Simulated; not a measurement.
# ZrO2 (Fm-3m): reference runs

Aim: a first look at ZrO2 with PBE, on the cell as given and on a disturbed one.

All numbers are computed with an electronic-structure code; they aren't measurements. Logs are shortened: lines on timing, memory, paths and dates and some standing lists are left out, and cuts for length are marked.

## (1) Starting point

The structure is cubic, space group Fm-3m (No. 225). The conventional cell has a = 5.090 Å, b = 5.090 Å, c = 5.090 Å, α = 90.00°, β = 90.00°, γ = 90.00°. Zr (site symmetry m-3m) has 8 O at 2.20 Å as nearest neighbours. O (site symmetry -43m) is surrounded by 4 Zr at 2.20 Å.

Measurements of this composition are mostly on another form, of space group No. 14.

## (2) Single point, PBE

input.yaml reads:

```yaml
crystal:
  lattice:
    - [0.0, 2.5450727058, 2.5450727058]
    - [2.5450727058, 0.0, 2.5450727058]
    - [2.5450727058, 2.5450727058, 0.0]
  atoms:
    - { symbol: Zr, position: [0.0, 0.0, 0.0] }
    - { symbol: O, position: [0.75, 0.75, 0.75] }
    - { symbol: O, position: [0.25, 0.25, 0.25] }
hamiltonian:
  xc: pbe
  pseudopotentials: { kind: paw }
kpoints:
  mp_grid: { grid: [9, 9, 9] }
scf:
  occupations: { method: fermi_dirac, width: 0.05 }
output:
  forces: true
  stress: true
  eigenvalues: true
```

Potentials or basis: built-in PAW.

The run is started by

```console
dft run input.yaml --threads 2 --pin off --max-ram 5120MiB --backend cpu --events-out ev --progress --plain --runs-dir out
```

Log:

```text
Warning: RAYON_NUM_THREADS=2 ignored (pool sized by the plan → 2); use --threads N
Engine: dft, aarch64-unknown-linux-gnu
Pseudopotentials: kind: paw
Pseudopotential: Zr, paw, valence charge 12, recommended cutoff 420 eV (normal), Zr.paw
Pseudopotential: O, paw, valence charge 6, recommended cutoff 420 eV (normal), O.paw
Functional definition: PBE
  parameter kappa = 0.804
  parameter beta = 0.06672455060314922
  exchange = pbe_x(kappa = kappa, mu = beta*pi^2/3)
  correlation = pbe_c(beta = beta)
Crystal: 3 atoms, lattice volume = 32.971 Å³
Basis set: ecut = 420 eV, 645 PW (Γ), exchange–correlation on 50×50×50 points (8 copies of the dense FFT grid, shifted against one another)
Bands: 16, of which v1, the nominal top of the filled ones, is band 12 counted from 1 (11 counted from 0)
Symmetry: 48 space group operations
Space group: Fm-3m (ITA 225), of the structure as read, at distance tolerance 3.2e-5 Å
k-points: 35 of 729
Non-local potential: Zr, projectors of the file, l = 0: 3, l = 1: 2, l = 2: 2, l = 3: 2
Non-local potential: O, projectors of the file, l = 0: 2, l = 1: 2, l = 2: 1
PAW form: soft (Blöchl's): semilocal exchange-correlation on the pseudo side does not see the compensation charge
PAW one-centre angular grid: Zr, 590 points (default); XC on 64 Gauss nodes
PAW one-centre angular grid: O, 110 points (default); XC on 64 Gauss nodes
Initial density: superposition of atomic densities (neutral atoms: chi_scale 0, normalization atom), corrected by the library's trained network
Initial wavefunctions: pseudopotential atomic-orbital guess
Functional: x = pbe(κ = 0.804, μ = 0.2195149727645171), c = pbe(β = 0.06672455060314922)
SCF iter   1: F=—  HF=-5323.814618 eV  |F-HF|=—  |Δ(HF+E_count)|=         —  Δρ=2.20e-3  dr2=1.08e-3  ethr=1.77e-3  ⟨swp⟩=5.5  Hψ=2568  notcnv=0
preconditioner: auto → none  [insulator: Δε(μ)=3.442 eV  Ē_g=17.265 eV  σ=0.050 eV  W_gap=1.00  n_scr=14 (ndim 8)  ℏωp=30.3 eV  f_vac=0.022  D(μ)=0.00/eV (n_scr^D=0)  ε∞_Penn≈4.1]
SCF iter   2: F=—  HF=-5323.814524 eV  |F-HF|=—  |Δ(HF+E_count)|=   9.47e-5  Δρ=1.51e-3  dr2=5.83e-4  ethr=4.50e-6  ⟨swp⟩=2.1  Hψ=1295  notcnv=0
SCF iter   3: F=—  HF=-5323.814411 eV  |F-HF|=—  |Δ(HF+E_count)|=   1.12e-4  Δρ=5.84e-4  dr2=1.77e-5  ethr=2.43e-6  ⟨swp⟩=2.0  Hψ=768  notcnv=0
SCF iter   4: F=—  HF=-5323.814576 eV  |F-HF|=—  |Δ(HF+E_count)|=   1.65e-4  Δρ=1.67e-4  dr2=1.58e-6  ethr=7.36e-8  ⟨swp⟩=2.0  Hψ=861  notcnv=0
iter 5 did not close the SCF: its close was put off for the readings that it lacked (scf_convergence_deferred on its scf_iter line)
SCF iter   5: F=-5323.814584 eV  HF=-5323.814584 eV  |F-HF|=4.60e-8  |Δ(HF+E_count)|=   7.46e-6  Δρ=1.41e-5  dr2=2.24e-8  ethr=6.57e-9  ⟨swp⟩=2.0  Hψ=980  notcnv=0
SCF iter   6: F=-5323.814584 eV  HF=-5323.814584 eV  |F-HF|=1.04e-9  |Δ(HF+E_count)|=   5.64e-8  Δρ=2.74e-6  dr2=1.65e-9  ethr=9.32e-11  ⟨swp⟩=2.0  Hψ=2018  notcnv=0
SCF 1 converged in 6 iterations: F = -5323.814584 eV  dr2 = 1.65e-9
SCF converged after 6 iterations
Free energy (F): -5323.814584 eV
Harris-Foulkes:  -5323.814584 eV  (|F-HF|=1.04e-9)
Internal energy: -5323.814584 eV  (E = F + TS)
E sigma→0 (E₀):  -5323.814584 eV
Fermi energy:    13.846259 eV
--- Per-component energies (eV) ---
  E_band       = -60.863107
  E_kinetic    = 687.985667
  E_local      = -1140.085387  (includes V_loc(G=0)·N_el)
  E_nonlocal   = 171.150888
  E_hartree    = 376.553699
  E_xc         = -312.129446
  E_vxc        = -383.070804  (∫ρ·V_xc dr)
  E_paw        = -3268.848719  (= ΣΔE_a)
  E_vpaw       = -149.954837  (= ΣTr[D̂ρ^β])
  E_aug_tail   = 0.005026  (compensation charges beyond the density's cutoff)
  E_ewald      = -1838.446312
  E_smearing   = -0.000000  (= −TS)
  E_closure    = 0.000000  (closes the sum)
  Σ components = -5323.814584   (vs F -5323.814584, Δ=0.00e0)
--- Forces (eV/Å), atoms counted from 1 ---
  atom   1  Zr    -0.00000000     0.00000000     0.00000000
  atom   2  O     -0.00000000     0.00000000    -0.00000000
  atom   3  O      0.00000000    -0.00000000     0.00000000
  max |Σ_I F_I| component: 1.16e-18 eV/Å
--- Stress (GPa, compression-positive) ---
        3.689634      -0.000000       0.000000
        0.000000       3.689634      -0.000000
        0.000000       0.000000       3.689634
  P = ⅓ Tr σ = 3.6896 GPa (36.896 kbar)
--- Band table (eV; the first three rows and the last of 35) ---
  k-point 0: bands = ["-35.9304", "-13.7498", "-13.7498", "-13.7498", "-6.0464", "-3.4861", "6.9206", "6.9206", "6.9206", "11.6181", "11.6181", "11.6181", "15.5105", "15.5105", "18.7310", "21.5135"]
  k-point 1: bands = ["-35.9250", "-13.8393", "-13.7581", "-13.7581", "-5.8722", "-3.6122", "7.0406", "7.0406", "7.2552", "11.3212", "11.3919", "11.3919", "15.7436", "15.7436", "19.1249", "21.0790"]
  k-point 2: bands = ["-35.9111", "-14.0532", "-13.7790", "-13.7790", "-5.4657", "-3.8687", "7.3492", "7.3492", "8.0866", "10.6839", "10.9526", "10.9526", "16.1367", "16.1367", "19.1606", "20.9496"]
  k-point 34: bands = ["-35.8690", "-14.2687", "-14.1591", "-13.9176", "-4.3548", "-4.2634", "7.2979", "7.7083", "9.4982", "9.9138", "10.8817", "11.8039", "16.5210", "16.7154", "18.4215", "18.6234"]
```

Run time: 0.66 s. Hardware: 2 threads of Arm Neoverse V2, shared host; peak memory 0.29 GiB.

What came out:

* Free energy: -5323.8146 eV
* Pressure: 3.7 GPa
* Band gap on the k mesh: 3.41 eV, indirect (least direct gap 3.89 eV)

Caveat: odd divisions of the mesh miss points on the zone boundary, where band edges often lie, so the gap on the mesh can be too wide; the pressure holds a Pulay correction of +0.7 GPa for the finite cutoff. A k mesh can miss the band edges.

## (3) Single point, PBE (atoms moved at random, drawn with an rms of 0.05 Å)

Changes to input.yaml since step 2:

```diff
@@ -6,5 +6,5 @@
   atoms:
-    - { symbol: Zr, position: [0.0, 0.0, 0.0] }
-    - { symbol: O, position: [0.75, 0.75, 0.75] }
-    - { symbol: O, position: [0.25, 0.25, 0.25] }
+    - { symbol: Zr, position: [-0.011851, -0.003907, 0.01853] }
+    - { symbol: O, position: [0.755617, 0.755326, 0.734164] }
+    - { symbol: O, position: [0.254322, 0.260901, 0.233401] }
 hamiltonian:
```

Potentials or basis: built-in PAW.

The run is started by

```console
dft run input.yaml --threads 2 --pin off --max-ram 5120MiB --backend cpu --events-out ev --progress --plain --runs-dir out
```

Log:

```text
Warning: RAYON_NUM_THREADS=2 ignored (pool sized by the plan → 2); use --threads N
Engine: dft, aarch64-unknown-linux-gnu
Pseudopotentials: kind: paw
Pseudopotential: Zr, paw, valence charge 12, recommended cutoff 420 eV (normal), Zr.paw
Pseudopotential: O, paw, valence charge 6, recommended cutoff 420 eV (normal), O.paw
Functional definition: PBE
  parameter kappa = 0.804
  parameter beta = 0.06672455060314922
  exchange = pbe_x(kappa = kappa, mu = beta*pi^2/3)
  correlation = pbe_c(beta = beta)
Crystal: 3 atoms, lattice volume = 32.971 Å³
Basis set: ecut = 420 eV, 645 PW (Γ), exchange–correlation on 50×50×50 points (8 copies of the dense FFT grid, shifted against one another)
Bands: 16, of which v1, the nominal top of the filled ones, is band 12 counted from 1 (11 counted from 0)
Symmetry: 1 space group operations
Space group: P1 (ITA 1), of the structure as read, at distance tolerance 3.2e-5 Å
k-points: 365 of 729 (time reversal used)
[... 31 lines left out ...]
  E_vxc        = -383.159780  (∫ρ·V_xc dr)
  E_paw        = -3268.908258  (= ΣΔE_a)
  E_vpaw       = -150.023798  (= ΣTr[D̂ρ^β])
  E_aug_tail   = 0.005022  (compensation charges beyond the density's cutoff)
  E_ewald      = -1837.003143
  E_smearing   = -0.000000  (= −TS)
  E_closure    = 0.000000  (closes the sum)
  Σ components = -5323.785537   (vs F -5323.785537, Δ=0.00e0)
--- Forces (eV/Å), atoms counted from 1 ---
  atom   1  Zr    -0.29548403    -0.25361183     0.40191348
  atom   2  O      0.32974156     0.16363826    -0.15447838
  atom   3  O     -0.03424701     0.08998132    -0.24744622
  max |Σ_I F_I| component: 1.11e-5 eV/Å
--- Stress (GPa, compression-positive) ---
        4.863991       0.053397      -0.469222
        0.053397       4.867492      -0.915016
       -0.469222      -0.915016       4.826265
  P = ⅓ Tr σ = 4.8526 GPa (48.526 kbar)
--- Band table (eV; the first three rows and the last of 365) ---
  k-point 0: bands = ["-35.9043", "-13.7484", "-13.7297", "-13.7272", "-6.0438", "-3.5322", "6.9014", "6.9341", "6.9701", "11.4948", "11.5411", "11.5986", "15.6055", "15.6680", "18.6985", "21.4527"]
  k-point 1: bands = ["-35.8988", "-13.8388", "-13.7381", "-13.7355", "-5.8698", "-3.6527", "7.0235", "7.0468", "7.3015", "11.2696", "11.3139", "11.3351", "15.8228", "15.8783", "19.0883", "21.0490"]
  k-point 2: bands = ["-35.8848", "-14.0547", "-13.7591", "-13.7566", "-5.4671", "-3.8934", "7.3348", "7.3444", "8.1176", "10.6584", "10.8920", "10.9106", "16.1869", "16.2328", "19.0982", "20.9252"]
  k-point 364: bands = ["-35.8549", "-14.3923", "-13.8729", "-13.8181", "-4.9667", "-3.9220", "7.7284", "8.0860", "9.1960", "9.9929", "10.3136", "10.8675", "16.0533", "16.4969", "18.2122", "20.1487"]
```

Wall time 9.1 s (2 threads of Arm Neoverse V2, shared host); peak memory 0.48 GiB.

What came out:

```
Free energy            : -5323.7855 eV
Pressure               : 4.9 GPa
Largest force          : 0.560 eV/Å
Band gap on the k mesh : 3.48 eV, indirect (least direct gap 3.92 eV)
```

Forces in eV/Å, atoms in the order of the input:
```
Zr  -0.295 -0.254  0.402
O    0.330  0.164 -0.154
O   -0.034  0.090 -0.247
```

Stress tensor (GPa, compression positive):
```
 4.86  0.05 -0.47
 0.05  4.87 -0.92
-0.47 -0.92  4.83
```

Caveat: odd divisions of the mesh miss points on the zone boundary, where band edges often lie, so the gap on the mesh can be too wide; the pressure holds a Pulay correction of +0.7 GPa for the finite cutoff.
